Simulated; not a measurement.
**TiRh: pressure against volume**

TiRh, P4/mmm, a = 2.966 Å, c = 3.407 Å. The structure is a COD entry; whether it is the stable form wasn't checked. The program: PBE, PAW, 420 eV, Γ-centred 14×14×12 mesh on 2 atoms, Gaussian smearing 0.10 eV; no spin polarisation. Shape and atoms are relaxed at each volume; pressure is positive in compression.

| V (Å³/atom) | P (GPa) |
| --- | --- |
| 13.186 | 32.11 |
| 13.636 | 22.01 |
| 14.085 | 13.44 |
| 14.535 | 6.17 |
| 14.984 | -0.01 |
| 15.434 | ? |
| 15.883 | -9.71 |
| 16.483 | -14.59 |

**Question.** Take V0 = 14.984 Å³/atom, count pressures from its P0 = -0.01 GPa, fit the third-order Birch–Murnaghan form to the other rows, and predict the missing pressure.

**Answer.** With the Eulerian strain f = ½[(V0/V)^(2/3) − 1] and y = (P − P0)/[3f(1 + 2f)^(5/2)], the form is the line y = B0 + 1.5 B0 (B0′ − 4) f. Rows (f, y): 0.04448, 194.5; 0.03243, 193.4; 0.02106, 192.0; 0.01024, 191.2; -0.01905, 187.0; -0.03079, 185.0. Means f = 0.009728, y = 190.52; Σ(Δf)² = 0.004322, ΣΔfΔy = 0.5458; the slope is their ratio. y = 189.3 + 126.3 f GPa, so B0 = 189.3 GPa and B0′ = 4 + 2 × (126.3)/(3 × 189.3) = 4.44. At V = 15.434, f = -0.00977, y = 188.07 and P = -5.26 GPa. The run gave -5.26 GPa, the same to the digits shown.

Wall times with 2 atoms in the input, where recorded: PBE fixed-volume relaxation (7 runs), 16 to 30 s each on one thread of Intel Xeon Platinum 8488C (Sapphire Rapids); PBE cell relaxation, 34 s on one thread of Arm Neoverse V2. The times give a sense of scale, and aren't a controlled comparison. The hosts were shared, and the program was a development build.
